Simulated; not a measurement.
# AgPt3 under strains and displacements

The calculation used DFT PBE, scalar-relativistic, plane waves, PAW.

Cutoff 420 eV; k points 12×12×12 on the computed 4-atom cell (Γ-centred); Gaussian smearing, width 0.10 eV; no spin polarisation.

Reference cell:

```
Ag Pt
1.0
     3.90000    0.00000    0.00000
     0.00000    3.90000    0.00000
     0.00000    0.00000    3.90000
Ag Pt
1 3
Direct
  0.00000 0.00000 0.00000
  0.00000 0.50000 0.50000
  0.50000 0.00000 0.50000
  0.50000 0.50000 0.00000
```

Each variant moves atoms of this cell by the vectors given, if any (Å), and then applies a symmetric strain (tensor components, Cartesian axes). The reference cell isn't relaxed at this level. Energies are per atom at zero smearing, counted from the lowest variant. Pressure is positive in compression.

1. strain (xx yy zz yz xz xy, %) -1.80 -1.80 -1.80 0.00 0.00 0.00
2. strain (xx yy zz yz xz xy, %) -3.43 -3.43 -3.43 0.00 0.00 0.00
3. strain (xx yy zz yz xz xy, %) 2.60 2.60 2.60 0.00 0.00 0.00
4. strain (xx yy zz yz xz xy, %) -1.64 -1.64 -1.64 0.00 0.00 0.00

```csv
result,ΔE (meV/atom),P (GPa)
A,0.0,-0.36
B,197.6,37.52
C,181.7,35.61
D,402.7,59.55
```

Problem. Which variant gave which result?

Solution. A is 3, B is 1, C is 4, D is 2. The pressure falls as the cell grows: from the smallest volume to the largest the variants are 2, 1, 4, 3.

Spin–orbit coupling is left out, which can shift energies with elements as heavy as these.

Timing: 4 timed runs behind this (PBE single point; inputs of 4 atoms) took 4.7 to 5.6 s of wall time each, on one thread (processor not recorded). The program was a development build.
